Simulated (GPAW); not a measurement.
Wanted: an ASE script for a GPAW 26.7.0 run.

```
Task                : relaxation of cell and atoms
Functional          : PBE
Potentials or basis : GPAW PAW data sets (gpaw-data 1.2.1)
Cutoff              : 800 eV
Basis               : pw
k mesh              : 10 × 10 × 10
Occupations         : fermi-dirac, width 0.05 eV
Spin                : no spin polarisation
Target pressure     : 30 GPa
Maxiter             : 150
Optimizer           : BFGS
Fmax                : 0.02 eV/Å
Max steps           : 60
Target pressure     : 30 GPa
Convergence         : density=1e-05 forces=0.0001
```

The structure of SiC (Moissanite 3C) lies in SiC.xyz:

```xyz
2
Lattice="0.0000000000 2.1790000000 2.1790000000 2.1790000000 0.0000000000 2.1790000000 2.1790000000 2.1790000000 0.0000000000" Properties=species:S:1:pos:R:3 pbc="T T T"
Si     0.0000000000      0.0000000000      0.0000000000
C      3.2685000000      3.2685000000      3.2685000000
```

These files were run (other wordings do the same):

run.py

```python
from ase.filters import FrechetCellFilter
from ase.io import read, write
from ase.optimize import BFGS
from ase.units import GPa
from gpaw import GPAW, PW

atoms = read('SiC.xyz')

calc = GPAW(mode=PW(800),
            xc='PBE',
            kpts={'size': (10, 10, 10), 'gamma': True},
            occupations={'name': 'fermi-dirac', 'width': 0.05},
            nbands=11,
            convergence={'density': 1e-05, 'forces': 0.0001},
            maxiter=150,
            txt='gpaw.txt')
atoms.calc = calc
opt = BFGS(FrechetCellFilter(atoms, scalar_pressure=30 * GPa), trajectory='relax.traj', logfile='-')
done = opt.run(fmax=0.02, steps=60)
calc.write('gs.gpw')
write('result.traj', atoms)
print('Converged:', done)
print('Cell:', atoms.cell.cellpar().round(4))
print('Volume:', round(atoms.get_volume(), 4))
print(atoms.get_scaled_positions().round(5))
```

Potentials or basis: GPAW PAW data sets (gpaw-data 1.2.1), pw.

Run with:

```bash
$ OMP_NUM_THREADS=1 python run.py
```

It gave:

The relaxed volume is 9.43 Å³/atom, the relaxed cell is a = 2.988 Å, b = 2.988 Å, c = 2.988 Å, α = 60.00°, β = 60.00°, γ = 60.00° and the space group after relaxing (to 0.05 Å) is F-43m (No. 216). The energy change on relaxing (the enthalpy is what falls) is +94.5 meV/atom. The ionic steps are 4. The pressure after relaxing is 29.9 GPa and the band gap on the k mesh is 1.26 eV, indirect (least direct gap 4.63 eV).

Caveat: the real-space grid changes only in steps as the cell moves.

Wall time 27 s on 1 thread of Arm Neoverse V2 (shared host), peak memory 0.19 GiB.
